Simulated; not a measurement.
BePd

```
CELL_PARAMETERS angstrom
2.81300 0.00000 0.00000
0.00000 2.81300 0.00000
0.00000 0.00000 2.81300
ATOMIC_POSITIONS crystal
Be 0.00000 0.00000 0.00000
Pd 0.50000 0.50000 0.50000
```

Atom numbers follow the list: Be1, Pd2.

The cell is COD entry 9008808, as deposited and not checked against the literature; nothing was relaxed.

Spin polarisation is left out, and whether a magnetic state lies lower isn't shown here.

Levels of theory: DFT, PBE, all-electron LAPW, scalar-relativistic; DFT, PBE, PAW with the program's default frozen-core files, scalar-relativistic.

For LAPW: a Γ-centred 12×12×12 k mesh, Fermi–Dirac smearing of 0.08 eV, basis error target 1 meV/atom, no spin polarisation. PAW takes a cutoff of 420 eV at this cell. The runs share mesh, smearing and spin set-up. Values come from LAPW unless marked.

```
Pressure at this cell                                                                                                  : 3.12 GPa
Band gap                                                                                                               : none: bands cross the Fermi level, a metal
Density of states at the Fermi level (0.2 eV bin)                                                                      : 0.73 states/eV per cell
Löwdin charges (with 0.99 e of the cell spilling out of the atomic basis, so their sizes and signs hang on that basis) : Be1 0.59, Pd2 0.40 e
Bader charges (from the PAW run)                                                                                       : Be1 +1.43, Pd2 -1.43 e
Volume per atom                                                                                                        : 11.13 Å³
```

Timing: of two timed runs behind this (inputs of 2 atoms), the shorter needed 14 s of wall time and the longer 18 s, on one thread (processor not recorded). Launch command: `dft run input.yaml --threads 1 --pin off --max-ram 2048MiB --backend cpu --events-out ev --progress --plain --runs-dir out`. The program was a development build.
